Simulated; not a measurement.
CuPt under changes of volume

One of the cells (13.644 Å³/atom); the others are scaled copies at fixed shape and fractional positions:

```
CELL_PARAMETERS angstrom
1.36230 0.78652 4.24445
-1.36230 0.78652 4.24445
0.00000 -1.57305 4.24445
ATOMIC_POSITIONS crystal
Pt 0.50000 0.50000 0.50000
Cu 0.00000 0.00000 0.00000
```

The cell comes from a database or a generator and needn't be the stable form of this composition.

| Quantity | Value |
| --- | --- |
| Program | unnamed code |
| Functional | PBEsol |
| Potentials or basis | built-in PAW |
| Cutoff | 420 eV (not typed: the program's choice for these potentials) |
| k mesh | 11 × 11 × 11 |
| Occupations | fermi-dirac, width 0.05 eV |
| Spin | no spin polarisation |

```csv
volume (Å³/atom),energy over the lowest point (meV/atom),pressure (GPa)
12.825,19.42,11.3
13.098,?,?
13.371,0.00,0.5
13.644,2.95,-3.9
13.916,12.98,-7.8
14.189,29.27,-11.3
14.462,51.06,-14.3
```

Question: What does the run at 13.098 Å³/atom give?

Answer: Energy over the lowest point 5.13 meV/atom; pressure 5.6 GPa.

Worked out: A Birch-Murnaghan fit of order 3 (a polynomial in V^(-2/3)) to the other rows has its minimum at 13.40 Å³/atom with B0 = V·E''(V) = 229 GPa and B' = 5.3 at fixed shape and positions, which overstates the stiffness. It gives 5.12 meV/atom at 13.098 Å³/atom, against the run's 5.13, and -dE/dV = 5.6 GPa, against 5.6.

Energies are extrapolated to zero smearing.

Caveats: the PAW data sets come from PBE, with cores solved anew for the run's functional, which leaves a small shift of forces and pressure.

Run times: 7 timed runs behind this (PBEsol single point; inputs of 2 atoms) took 4.8 to 8.3 s of wall time each (median 6.6 s), on one thread of Intel Xeon at 2.3 GHz. Launch command: `dft run input.yaml --threads 1 --pin off --max-ram 3584MiB --backend cpu --events-out ev --progress --plain --runs-dir out`. The hosts were shared, so the times are rough. The program was a development build.
